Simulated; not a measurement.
# Al2Pd (Fm-3m): further runs, part 2 of 2

## Step 4: Band structure, PBEsol

The input, input.yaml:

```yaml
crystal:
  lattice:
    - [0.0, 2.9495355677, 2.9495355677]
    - [2.9495355677, 0.0, 2.9495355677]
    - [2.9495355677, 2.9495355677, 0.0]
  atoms:
    - { symbol: Pd, position: [0.0, 0.0, 0.0] }
    - { symbol: Al, position: [0.75, 0.75, 0.75] }
    - { symbol: Al, position: [0.25, 0.25, 0.25] }
kpoints:
  mp_grid: { grid: [8, 8, 8] }
  band_path:
    path:
      - [0.0, 0.0, 0.0]
      - [0.5, 0.0, 0.5]
      - [0.5, 0.25, 0.75]
      - [0.375, 0.375, 0.75]
      - [0.0, 0.0, 0.0]
      - [0.5, 0.5, 0.5]
      - [0.625, 0.25, 0.625]
      - [0.5, 0.25, 0.75]
    npoints: 10
scf:
  occupations: { method: fermi_dirac, width: 0.05 }
hamiltonian:
  xc: pbesol
  pseudopotentials:
    kind: all_electron
    lapw: { basis_error: 0.002 }
    dirac_shells: { Al: ["2p"], Pd: ["3p", "3d"] }
output:
  forces: true
  stress: true
  eigenvalues: true
```

Potentials or basis: all-electron LAPW, inner shells corrected to Dirac's equation.

On the command line:

```sh
$ dft run input.yaml --threads 2 --pin off --max-ram 8192MiB --backend cpu --events-out ev --progress --plain --runs-dir out
```

Standard output:

```text
Warning: RAYON_NUM_THREADS=2 ignored (pool sized by the plan → 2); use --threads N
LAPW: plane waves up to 7.823 Å⁻¹, error target 2.0e-3 eV per atom; small_component_spin mean_spin; Al in spheres of 1.141 Å, 11 of its electrons in bands, Dirac shells [2p]; Pd in spheres of 1.413 Å, 18 of its electrons in bands, Dirac shells [2p, 3p, 3d] (how accurate: hamiltonian.pseudopotentials.lapw.basis_error, Limitations)
Engine: dft, aarch64-unknown-linux-gnu
Pseudopotentials: kind: all_electron
Pseudopotential: Pd, LAPW, valence charge 18, lapw/all_electron/scalar/gaussian/Pd, Koelling and Harmon's equation with Dirac's for 2p 3p 3d, gaussian nucleus
Pseudopotential: Al, LAPW, valence charge 11, lapw/all_electron/scalar/gaussian/Al, Koelling and Harmon's equation with Dirac's for 2p, gaussian nucleus
Functional definition: PBEsol
  exchange = pbesol_x
  correlation = pbesol_c
Crystal: 3 atoms, lattice volume = 51.321 Å³
Basis set: ecut = 233.16202475807404 eV, 411 PW (Γ), exchange–correlation at level 2
Bands: 24, of which v1, the nominal top of the filled ones, is band 20 counted from 1 (19 counted from 0)
Symmetry: 48 space group operations
Space group: Fm-3m (ITA 225), of the structure as read, at distance tolerance 3.7e-5 Å
k-points: 29 of 512
Non-local potential: Pd, projectors of the file, none
Non-local potential: Al, projectors of the file, none
[... 22 lines left out ...]
Internal energy: -150459.374762 eV  (E = F + TS)
E sigma→0 (E₀):  -150459.380607 eV
Entropy (-TS):   -0.011691 eV (-3.897 meV/atom)
Fermi energy:    12.099969 eV
--- Per-component energies (eV) ---
  E_band       = -1242.327928
  E_kinetic    = 156572.233913
  E_xc         = -4844.769533
  E_electrostatic = -302186.839142  (all electrons and nuclei)
  E_smearing   = -0.011691  (= −TS)
  E_closure    = 0.000000  (closes the sum)
  E_atoms      = -150444.925734  (free atoms, spherical and without spin; not in F)
  Σ components = -150459.386453   (vs F -150459.386453, Δ=0.00e0)
  Basis errors (estimates in eV, not in F): energy 8.1e-4 per atom: plane waves 7.1e-4 (4.0e-4 summed), levels above the bands 2.1e-42, relativity 1.7e-7, radial functions 9.3e-5, core shells 2.6e-6; eigenvalues (radial functions only) 2.8e-6; not estimated: angular momenta, meshes, grids; target (lapw.basis_error) 2.0e-3; muffin-tin radii Al 1.141 Å, Pd 1.413 Å
--- Forces (eV/Å), atoms counted from 1 ---
  atom   1  Pd     0.00000000    -0.00000000     0.00000000
  atom   2  Al     0.00000000     0.00000000    -0.00000000
  atom   3  Al    -0.00000000     0.00000000     0.00000000
  max |Σ_I F_I| component: 8.67e-19 eV/Å
--- Stress (GPa, compression-positive) ---
       -0.681302      -0.000000       0.000000
       -0.000000      -0.681302       0.000000
        0.000000       0.000000      -0.681302
  P = ⅓ Tr σ = -0.6813 GPa (-6.813 kbar)
--- Band table (eV; the first three rows and the last of 29) ---
  k-point 0: bands = ["-90.6680", "-90.6663", "-73.1418", "-52.3505", "-52.3505", "-52.3505", "-52.3439", "-52.3439", "-52.3439", "-38.8989", "-38.8989", "-38.8989", "2.5138", "7.2619", "7.2619", "7.2619", "8.3796", "8.3796", "15.2794", "16.1098", "16.1098", "16.1098", "16.6432", "16.6432"]
  k-point 1: bands = ["-90.6680", "-90.6664", "-73.1418", "-52.3503", "-52.3503", "-52.3503", "-52.3441", "-52.3441", "-52.3441", "-38.8992", "-38.8989", "-38.8989", "2.7214", "7.1527", "7.3210", "7.3210", "8.3625", "8.3625", "13.6942", "15.3036", "15.3036", "15.6168", "17.5410", "17.5410"]
  k-point 2: bands = ["-90.6678", "-90.6665", "-73.1418", "-52.3496", "-52.3495", "-52.3495", "-52.3449", "-52.3449", "-52.3448", "-38.9001", "-38.8990", "-38.8990", "3.3233", "6.8784", "7.4447", "7.4447", "8.3651", "8.3651", "11.3233", "14.3715", "14.3715", "15.9555", "17.0663", "17.0663"]
  k-point 28: bands = ["-90.6672", "-90.6672", "-73.1418", "-52.3517", "-52.3514", "-52.3473", "-52.3473", "-52.3429", "-52.3429", "-38.9006", "-38.9006", "-38.8996", "6.3392", "6.3392", "7.1921", "7.6605", "8.2801", "8.9967", "9.2374", "9.2374", "10.9130", "16.9319", "16.9319", "18.1067"]
```

Run time: 7.3 s. Hardware: 2 threads of Arm Neoverse V2, shared host; peak memory 0.3 GiB.

What came out:

- Free energy: -150459.3865 eV
- Pressure: -0.7 GPa
- Band gap along the path: none (metal or under the smearing width)

Levels at the corners of the path, in eV from the Fermi level:
```tsv
point	band 17	band 18	band 19	band 20	band 21	band 22	band 23	band 24
Γ	-3.72	-3.72	3.18	4.01	4.01	4.01	4.54	4.54
X	-3.82	-3.35	-2.80	-1.45	-1.45	2.18	3.10	8.34
W	-3.82	-3.10	-2.86	-2.86	-1.19	4.83	4.83	6.01
K	-3.69	-3.67	-3.18	-2.10	-0.58	2.68	5.38	6.67
Γ	-3.72	-3.72	3.18	4.01	4.01	4.01	4.54	4.54
L	-3.56	-3.56	-3.37	1.21	1.21	3.87	4.38	4.38
U	-3.69	-3.67	-3.18	-2.10	-0.58	2.68	5.38	6.67
W	-3.82	-3.10	-2.86	-2.86	-1.19	4.83	4.83	6.01
```

## Step 5: The reference run

An earlier run on the cell as given: functional PBEsol; potentials or basis all-electron LAPW, scalar-relativistic; cutoff 254 eV (chosen from the basis error); basis error allowed 0.001 eV/atom; k mesh 8 × 8 × 8; occupations fermi-dirac, width 0.05 eV; no spin polarisation.

* Pressure: -0.7 GPa
* Band gap on the k mesh: none (metal or under the smearing width)
* Loewdin charges: Pd +0.69; Al -0.25 e

## Step 6: The runs side by side

```tsv
task	potentials or basis	cutoff (eV)	basis error allowed	pressure (GPa)
band structure	all-electron LAPW, non-relativistic	233	0.002 eV/atom	2.5
band structure	all-electron PAW datasets made for the crystal	240	-	-0.7
band structure	all-electron LAPW, inner shells corrected to Dirac's equation	233	0.002 eV/atom	-0.7
single point	all-electron LAPW, scalar-relativistic	254	0.001 eV/atom	-0.7
```

Alike in all rows: level PBEsol; no spin polarisation; cell as given; k mesh 8 × 8 × 8; smearing fermi-dirac 0.05 eV.

Caveats: relativity is left out, which matters for the heavier elements (some runs).

Compare energies only between runs with the same functional and basis.
